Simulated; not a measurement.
**LiF with Ni replacing Li — gradients and hyperfine constants around a point defect**

Defect: Ni replacing Li, cell charge +1, 54 atoms; a supercell of LiF (rock salt type, Fm-3m) built from an entry of the Crystallography Open Database (COD), with all atoms left at the host's positions.

Space group Fm-3m (No. 225); a = 12.0840 Å.

```csv
site,Wyckoff,site symmetry,x,y,z
Ni,4a,m-3m,0.0000,0.0000,0.0000
Li2,48h,m.m2,0.1667,0.1667,0.0000
Li5,32f,.3m,0.3333,0.1667,0.1667
Li15,24e,4m.m,0.5000,0.5000,0.3333
F28,32f,.3m,0.1667,0.1667,0.1667
F30,24e,4m.m,0.5000,0.5000,0.1667
F32,48i,m.m2,0.5000,0.3333,0.3333
F41,4b,m-3m,0.5000,0.5000,0.5000
```

One atom of each set is listed; the run and its k-mesh use a cell of 54 atoms with edges of 8.54, 8.54, 8.54 Å.

Computed with an electronic-structure code: DFT, PBE, plane waves and PAW, scalar-relativistic, collinear spin, 420 eV cutoff, Γ-centred 3×3×3 k-points, Fermi–Dirac smearing 0.01 eV, cell charge +1. Start moments as typed (μB): 2 on each Ni, none on the rest.

Conventions: |V_zz| ≥ |V_yy| ≥ |V_xx|, η = (V_xx − V_yy)/V_zz, C_Q = eQV_zz/h.

Moments used: Q(61Ni) = 162.0 mb; Q(7Li) = -40.10 mb. A dash for C_Q marks nuclei without such a moment.

A_iso = (2μ₀/3) g_e μB g_N μN ρ_s(0)/(2S h), the Fermi-contact part, from the all-electron spin density at the nucleus; none is given for heavy atoms that carry spin.

Task: List the sites by distance from the defect with their parameters.

Result: The cell carries 2 unpaired electrons (S = 1).

```csv
site,atoms alike,distance (Å),to the next image (Å),V_zz (10²¹ V/m²),η,C_Q (MHz),m (μB),A_iso (MHz)
Ni,1,0.00,8.54,0.00,–,0,1.64,68.5 (61Ni)
F30,6,2.01,7.26,6.34,0.00,–,0.05,108.9 (19F)
Li2,12,2.85,5.70,-0.057,0.66,0.055,0.00,-0.1 (7Li)
F28,8,3.49,6.04,0.58,0.00,–,0.00,-0.4 (19F)
Li15,6,4.03,6.37,0.060,0.00,-0.058,0.00,0.7 (7Li)
F32,12,4.50,4.50,0.64,0.01,–,0.00,1.0 (19F)
Li5,8,4.93,4.93,<0.005,–,≈0,0.00,0.0 (7Li)
F41,1,6.04,6.04,0.00,–,–,0.00,0.2 (19F)
```

In the pure host every site is cubic and has no gradient, so all of these come from the defect and its images.

The impurity has 6 F at 2.01 Å.

The defect repeats with the cell of 54 atoms, so it feels its images. F32, Li5 and F41 lie about as near to a second image as to the first, so V_zz and η there (zeros too) aren't those beside a lone defect. A uniform background compensates the cell's charge. The cell keeps the host's lattice, and with the defect in it the PBE pressure is 6 GPa (in a charged cell this depends on the convention for the mean potential). The neighbours have not yet relaxed around the defect (largest force 0.62 eV/Å), and relaxing can change the values around it severalfold. Semilocal functionals spread defect spins too far and underestimate core polarisation. Measured constants also hold orbital terms, which on transition-metal ions can be as large as the contact part and opposite in sign.

The run took 3.3 min of wall time (3.3 min of CPU time) and 1.5 GiB at its peak, on 1 thread of Arm Neoverse V1 (aarch64; 8 cores open to the job, memory cap 3.0 GiB, no GPU), a shared host with a load of 0.5 a core.
